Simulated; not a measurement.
# PbI$_{2}$ under strains and displacements

Method: DFT PBE, scalar-relativistic, plane waves, PAW.

Cutoff 420 eV; k points 9×9×4 on the computed 3-atom cell (Γ-centred); Gaussian smearing, width 0.02 eV; no spin polarisation.

Reference cell:

```yaml
crystal:
  lattice:
    - [4.55500, 0.00000, 0.00000]
    - [-2.27750, 3.94475, 0.00000]
    - [0.00000, 0.00000, 6.97700]
  atoms:
    - { symbol: Pb, position: [0.00000, 0.00000, 0.00000] }
    - { symbol: I, position: [0.33333, 0.66667, 0.26500] }
    - { symbol: I, position: [0.66667, 0.33333, 0.73500] }
```

Each variant moves atoms of this cell by the vectors given, if any (Å), and then applies a symmetric strain (tensor components, Cartesian axes). The reference cell isn't relaxed at this level. Energies are per atom at zero smearing, counted from the lowest variant. Pressure is positive in compression.

1. no strain; moves: I2 (0.145, -0.040, 0.007)
2. strain (xx yy zz yz xz xy, %) 1.59 1.59 10.59 0.00 0.00 0.00; moves: I2 (0.000, 0.000, 0.037); I3 (0.000, 0.000, -0.037)
3. strain (xx yy zz yz xz xy, %) -3.33 -0.02 -1.92 -2.31 4.00 2.87; moves: Pb1 (0.097, -0.056, -0.021); I2 (0.076, -0.044, 0.262); I3 (-0.173, 0.100, -0.241)
4. no strain; moves: Pb1 (0.091, -0.194, 0.068)
5. strain (xx yy zz yz xz xy, %) -2.49 -2.49 -0.99 0.00 0.00 0.00; moves: I2 (0.000, 0.000, -0.122); I3 (0.000, 0.000, 0.122)
6. strain (xx yy zz yz xz xy, %) -1.77 -1.77 -4.77 0.00 0.00 0.00; moves: I2 (0.000, 0.000, -0.184); I3 (0.000, 0.000, 0.184)
7. strain (xx yy zz yz xz xy, %) 0.10 0.10 -2.90 0.00 0.00 0.00; moves: I2 (0.000, 0.000, -0.306); I3 (0.000, 0.000, 0.306)

| result | ΔE (meV/atom) | P (GPa) | largest force (eV/Å) | gap on mesh (eV) |
| --- | --- | --- | --- | --- |
| A | 0.0 | 1.88 | 0.33 | 2.21 |
| B | 197.7 | 8.40 | 1.62 | 1.73 |
| C | 103.0 | 6.16 | 1.13 | 2.08 |
| D | 12.9 | 2.19 | 0.59 | 2.26 |
| E | 96.7 | 1.23 | 0.83 | 1.51 |
| F | 215.8 | 7.94 | 1.76 | 1.64 |
| G | 14.9 | -1.67 | 0.63 | 2.41 |

Task: Which variant gave which result?

Result: A is 1, B is 6, C is 5, D is 4, E is 3, F is 7, G is 2.

Spin-orbit coupling is left out, which matters for the bands of heavy elements. An odd mesh misses points on the zone edge, so a gap read on it can be too wide.

Time and hardware: 7 timed runs behind this (PBE single point; inputs of 3 atoms) needed 8.5 to 60 s of wall time each (median 11 s), on one thread (processor not recorded). The program was a development build.
